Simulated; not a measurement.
# CuCl2 (P4/mmm): further runs

One crystal, CuCl2, is run at these levels: PBEsol; tasks: band structure.

All numbers are computed with an electronic-structure code; they aren't measurements. Logs are shortened: lines on timing, memory, paths and dates and some standing lists are left out, and cuts for length are marked.

## (1) The cell of the first run

Symmetry: P4/mmm, No. 123, tetragonal system. Conventional cell: a = 4.521 Å, b = 4.521 Å, c = 4.318 Å, α = 90.00°, β = 90.00°, γ = 90.00°. Cu (site symmetry 4/mmm) is surrounded by 4 Cl at 2.26 Å. Around Cl (site symmetry mmm) lie 2 Cu at 2.26 Å.

Measurements of this composition are mostly on another form, of space group No. 12.

## (2) Band structure, PBEsol (strain_z_fixed_volume = 0)

Contents of input.yaml:

```yaml
crystal:
  lattice:
    - [4.520648, 0.0, 0.0]
    - [0.0, 4.520648, 0.0]
    - [0.0, 0.0, 4.317712]
  atoms:
    - { symbol: Cu, position: [0.0, 0.0, 0.0] }
    - { symbol: Cl, position: [0.0, 0.5, 0.0] }
    - { symbol: Cl, position: [0.5, 0.0, 0.0] }
kpoints:
  mp_grid: { grid: [6, 6, 6] }
  band_path:
    path:
      - [0.0, 0.0, 0.0]
      - [0.0, 0.5, 0.0]
      - [0.5, 0.5, 0.0]
      - [0.0, 0.0, 0.0]
      - [0.0, 0.0, 0.5]
      - [0.0, 0.5, 0.5]
      - [0.5, 0.5, 0.5]
      - [0.0, 0.0, 0.5]
    npoints: 12
scf:
  occupations: { method: fermi_dirac, width: 0.05 }
hamiltonian:
  xc: pbesol
  pseudopotentials: { kind: all_electron, lapw: { basis_error: 0.002 } }
output:
  forces: true
  stress: true
  eigenvalues: true
```

Potentials or basis: all-electron LAPW, scalar-relativistic.

Started as:

```bash
dft run input.yaml --threads 2 --pin off --max-ram 8192MiB --backend cpu --events-out ev --progress --plain --runs-dir out
```

The log of the run:

```text
Warning: RAYON_NUM_THREADS=2 ignored (pool sized by the plan → 2); use --threads N
LAPW: plane waves up to 8.638 Å⁻¹, error target 2.0e-3 eV per atom; small_component_spin mean_spin; Cl in spheres of 1.005 Å, 15 of its electrons in bands, Dirac shells []; Cu in spheres of 1.256 Å, 19 of its electrons in bands, Dirac shells [] (how accurate: hamiltonian.pseudopotentials.lapw.basis_error, Limitations)
Engine: dft, aarch64-unknown-linux-gnu
Pseudopotentials: kind: all_electron
Pseudopotential: Cu, LAPW, valence charge 19, lapw/all_electron/scalar/gaussian/Cu, Koelling and Harmon's equation, gaussian nucleus
Pseudopotential: Cl, LAPW, valence charge 15, lapw/all_electron/scalar/gaussian/Cl, Koelling and Harmon's equation, gaussian nucleus
Functional definition: PBEsol
  exchange = pbesol_x
  correlation = pbesol_c
Crystal: 3 atoms, lattice volume = 88.238 Å³
Basis set: ecut = 284.27262325734756 eV, 971 PW (Γ), exchange–correlation at level 2
Bands: 30, of which v1, the nominal top of the filled ones, is band 25 counted from 1 (24 counted from 0)
Symmetry: 16 space group operations
Space group: P4/mmm (ITA 123), of the structure as read, at distance tolerance 4.5e-5 Å
k-points: 40 of 216
Non-local potential: Cu, projectors of the file, none
Non-local potential: Cl, projectors of the file, none
Initial density: superposition of atomic densities (chi_scale 0.1, normalization cell, long waves kept (reshape's long-wave potential 0.03 eV rms))
Initial wavefunctions: plane waves of lowest kinetic energy (no species holds an atomic orbital)
Functional: x = pbesol(κ = 0.804, μ = 0.12345679012345678), c = pbesol(β = 0.046)
iter 1 solved again at ethr=7.78e-3 eV; its pass at ethr=1.00e-1 eV (dr2=3.81e0 eV) is discarded
SCF iter   1: F=—  HF=-70079.741481 eV  |F-HF|=—  |Δ(HF+E_count)|=         —  Δρ=4.57e-2  dr2=3.82e0  ethr=7.78e-3  ⟨swp⟩=2.0  Hψ=7956  notcnv=0
preconditioner: auto → LDOS  [insulator: Δε(μ)=0.218 eV  Ē_g=10.745 eV  σ=0.050 eV  W_gap=0.52  n_scr=26 (ndim 8)  ℏωp=19.8 eV  f_vac=0.380  D(μ)=2.28/eV (n_scr^D=18)  ε∞_Penn≈4.4  β→1.0]
SCF iter   2: F=—  HF=-70077.738756 eV  |F-HF|=—  |Δ(HF+E_count)|=    2.00e0  Δρ=2.12e-2  dr2=6.83e-1  ethr=7.78e-3  ⟨swp⟩=2.4  Hψ=3421  notcnv=0
SCF iter   3: F=—  HF=-70077.586558 eV  |F-HF|=—  |Δ(HF+E_count)|=   1.52e-1  Δρ=1.23e-2  dr2=2.00e-1  ethr=1.39e-3  ⟨swp⟩=3.0  Hψ=3538  notcnv=0  defer=1
SCF iter   4: F=—  HF=-70077.375799 eV  |F-HF|=—  |Δ(HF+E_count)|=   2.11e-1  Δρ=8.65e-3  dr2=1.15e-1  ethr=4.09e-4  ⟨swp⟩=3.0  Hψ=3473  notcnv=0
SCF iter   5: F=—  HF=-70077.362139 eV  |F-HF|=—  |Δ(HF+E_count)|=         —  Δρ=4.86e-3  dr2=2.75e-2  ethr=2.35e-4  ⟨swp⟩=3.0  Hψ=3475  notcnv=0
the basis was enlarged: its passes take 195.8 KiB over the memory plan, 2 of 2 planned eigensolver slots
SCF iter   6: F=—  HF=-70077.356871 eV  |F-HF|=—  |Δ(HF+E_count)|=   5.27e-3  Δρ=2.58e-3  dr2=9.13e-3  ethr=5.61e-5  ⟨swp⟩=2.0  Hψ=3188  notcnv=0
iter 7 solved again at ethr=1.41e-7 eV; its pass at ethr=1.86e-5 eV (dr2=6.91e-5 eV) is discarded
SCF iter   7: F=—  HF=-70077.354447 eV  |F-HF|=—  |Δ(HF+E_count)|=   2.42e-3  Δρ=2.67e-4  dr2=6.82e-5  ethr=1.41e-7  ⟨swp⟩=2.0  Hψ=5618  notcnv=0
SCF iter   8: F=—  HF=-70077.354428 eV  |F-HF|=—  |Δ(HF+E_count)|=   1.81e-5  Δρ=2.16e-5  dr2=3.22e-7  ethr=1.39e-7  ⟨swp⟩=2.0  Hψ=3192  notcnv=0
SCF iter   9: F=—  HF=-70077.354428 eV  |F-HF|=—  |Δ(HF+E_count)|=   7.60e-9  Δρ=1.04e-5  dr2=1.25e-7  ethr=6.56e-10  ⟨swp⟩=3.0  Hψ=3403  notcnv=0
SCF iter  10: F=-70077.354428 eV  HF=-70077.354428 eV  |F-HF|=1.99e-8  |Δ(HF+E_count)|=   2.98e-8  Δρ=3.10e-6  dr2=1.07e-8  ethr=2.56e-10  ⟨swp⟩=2.0  Hψ=3188  notcnv=0
SCF 1 converged in 10 iterations: F = -70077.354428 eV  dr2 = 1.07e-8
NSCF: frozen V_eff on 85 k-points
SCF converged after 10 iterations
Free energy (F): -70077.354428 eV
Harris-Foulkes:  -70077.354428 eV  (|F-HF|=1.99e-8)
Internal energy: -70077.325930 eV  (E = F + TS)
E sigma→0 (E₀):  -70077.340179 eV
Entropy (-TS):   -0.028498 eV (-9.499 meV/atom)
Fermi energy:    1.315175 eV
--- Per-component energies (eV) ---
  E_band       = -3857.569070
  E_kinetic    = 70968.007182
  E_xc         = -3297.310225
  E_electrostatic = -137748.022886  (all electrons and nuclei)
  E_smearing   = -0.028498  (= −TS)
  E_closure    = 0.000000  (closes the sum)
  E_atoms      = -70068.325748  (free atoms, spherical and without spin; not in F)
  Σ components = -70077.354428   (vs F -70077.354428, Δ=0.00e0)
  Basis errors (estimates in eV, not in F): energy 1.1e-3 per atom: plane waves 9.3e-4 (5.9e-4 summed), levels above the bands 1.9e-84, relativity 4.9e-8, radial functions 1.2e-4, core shells 5.4e-10; eigenvalues (radial functions only) 6.8e-6; not estimated: angular momenta, meshes, grids; target (lapw.basis_error) 2.0e-3; muffin-tin radii Cl 1.005 Å, Cu 1.256 Å
--- Forces (eV/Å), atoms counted from 1 ---
  atom   1  Cu     0.00000000    -0.00000000     0.00000000
  atom   2  Cl     0.00000000     0.00000000     0.00000000
  atom   3  Cl     0.00000000     0.00000000     0.00000000
  max |Σ_I F_I| component: 2.91e-30 eV/Å
--- Stress (GPa, compression-positive) ---
       -2.469853       0.000000       0.000000
        0.000000      -2.469853       0.000000
        0.000000       0.000000       0.058731
  P = ⅓ Tr σ = -1.6270 GPa (-16.270 kbar)
--- Band table (eV; the first three rows and the last of 40) ---
  k-point 0: bands = ["-243.3684", "-243.3684", "-182.7180", "-182.7180", "-182.5233", "-182.5233", "-182.5057", "-182.5057", "-110.0898", "-67.7997", "-67.7997", "-67.2939", "-13.3382", "-12.1929", "-2.5965", "-2.5965", "-0.7932", "-0.7141", "-0.4954", "-0.3742", "-0.3742", "-0.2534", "0.4650", "0.5894", "0.5894", "3.9210", "7.6036", "10.6009", "11.4547", "11.6638"]
  k-point 1: bands = ["-243.3684", "-243.3684", "-182.7180", "-182.7180", "-182.5233", "-182.5233", "-182.5057", "-182.5057", "-110.0898", "-67.7997", "-67.7997", "-67.2939", "-13.3281", "-12.1868", "-2.5824", "-2.5824", "-0.9198", "-0.7924", "-0.4947", "-0.3813", "-0.3813", "-0.2035", "0.3811", "0.5967", "0.5967", "4.1021", "7.8769", "10.2617", "11.5051", "11.7766"]
  k-point 2: bands = ["-243.3684", "-243.3684", "-182.7180", "-182.7180", "-182.5233", "-182.5233", "-182.5057", "-182.5057", "-110.0898", "-67.7997", "-67.7997", "-67.2939", "-13.3078", "-12.1747", "-2.5537", "-2.5537", "-1.2536", "-0.7908", "-0.4930", "-0.3959", "-0.3959", "-0.1493", "0.2197", "0.6115", "0.6115", "4.4813", "8.1906", "9.9044", "11.0000", "11.0000"]
  k-point 39: bands = ["-243.3684", "-243.3684", "-182.7180", "-182.7180", "-182.5233", "-182.5233", "-182.5057", "-182.5057", "-110.0898", "-67.7998", "-67.7998", "-67.2939", "-12.5684", "-12.5684", "-4.7284", "-3.0626", "-2.5557", "-1.3947", "-1.3947", "0.1121", "0.4081", "0.7955", "0.7955", "1.5110", "3.1371", "5.4769", "8.9492", "9.9022", "9.9022", "11.2143"]
```

Run time: 26 s. Hardware: 2 threads of Arm Neoverse V1, shared host; peak memory 0.43 GiB.

What came out:

* Free energy: -70077.3544 eV
* Pressure: -1.6 GPa
* Band gap along the path: none (metal or under the smearing width)

Levels at the corners of the path, in eV from the Fermi level:
```csv
point,band 23,band 24,band 25,band 26,band 27,band 28
Γ,-0.85,-0.73,-0.73,2.61,6.29,9.29
X,-0.82,-0.52,-0.33,5.90,7.66,8.21
M,-0.31,0.18,1.81,6.60,7.71,7.81
Γ,-0.85,-0.73,-0.73,2.61,6.29,9.29
Z,-1.17,-0.70,-0.70,3.38,6.77,8.77
R,-0.65,-0.55,-0.49,5.56,7.18,8.57
A,-0.52,0.20,1.82,4.16,7.63,8.59
Z,-1.17,-0.70,-0.70,3.38,6.77,8.77
```

Caveat: this functional lacks dispersion, which binds the layers, so the pressure and a relaxed spacing across them are unreliable; an odd number of electrons without spin polarisation forces a metal; a magnetic or distorted state may lie lower; the run has no spin polarisation; semilocal functionals often make such compounds metallic where correlation or magnetic order opens a gap, which also shifts bond lengths.

## (3) Band structure, PBEsol, 29.41 Å³/atom (strain_z_fixed_volume = -0.04)

Changes to input.yaml since step 2:

```diff
@@ -2,5 +2,5 @@
   lattice:
-    - [4.520648, 0.0, 0.0]
-    - [0.0, 4.520648, 0.0]
-    - [0.0, 0.0, 4.317712]
+    - [4.6138670445, 0.0, 0.0]
+    - [0.0, 4.6138670445, 0.0]
+    - [0.0, 0.0, 4.14500352]
   atoms:
```

Potentials or basis: all-electron LAPW, scalar-relativistic.

Started as:

```bash
dft run input.yaml --threads 2 --pin off --max-ram 8192MiB --backend cpu --events-out ev --progress --plain --runs-dir out
```

Wall time 25 s (2 threads of Arm Neoverse V1, shared host); peak memory 0.42 GiB.

Results (log left out):

```yaml
Free_energy: -70077.2645 eV
Pressure: -3.5 GPa
Band_gap_along_the_path: none (metal or under the smearing width)
```

Caveat: this functional lacks dispersion, which binds the layers, so the pressure and a relaxed spacing across them are unreliable; an odd number of electrons without spin polarisation forces a metal; a magnetic or distorted state may lie lower; the run has no spin polarisation; semilocal functionals often make such compounds metallic where correlation or magnetic order opens a gap, which also shifts bond lengths.

## (4) Band structure, PBEsol, 29.41 Å³/atom (strain_z_fixed_volume = -0.02)

Changes to input.yaml since step 3:

```diff
@@ -2,5 +2,5 @@
   lattice:
-    - [4.6138670445, 0.0, 0.0]
-    - [0.0, 4.6138670445, 0.0]
-    - [0.0, 0.0, 4.14500352]
+    - [4.5665440802, 0.0, 0.0]
+    - [0.0, 4.5665440802, 0.0]
+    - [0.0, 0.0, 4.23135776]
   atoms:
```

Started as:

```bash
dft run input.yaml --threads 2 --pin off --max-ram 8192MiB --backend cpu --events-out ev --progress --plain --runs-dir out
```

Wall time 28 s (2 threads of Arm Neoverse V1, shared host); peak memory 0.43 GiB.

The run converged. Its results:

```yaml
Free_energy: -70077.3179 eV
Pressure: -2.6 GPa
Band_gap_along_the_path: none (metal or under the smearing width)
```

Caveat: this functional lacks dispersion, which binds the layers, so the pressure and a relaxed spacing across them are unreliable; an odd number of electrons without spin polarisation forces a metal; a magnetic or distorted state may lie lower; the run has no spin polarisation; semilocal functionals often make such compounds metallic where correlation or magnetic order opens a gap, which also shifts bond lengths.
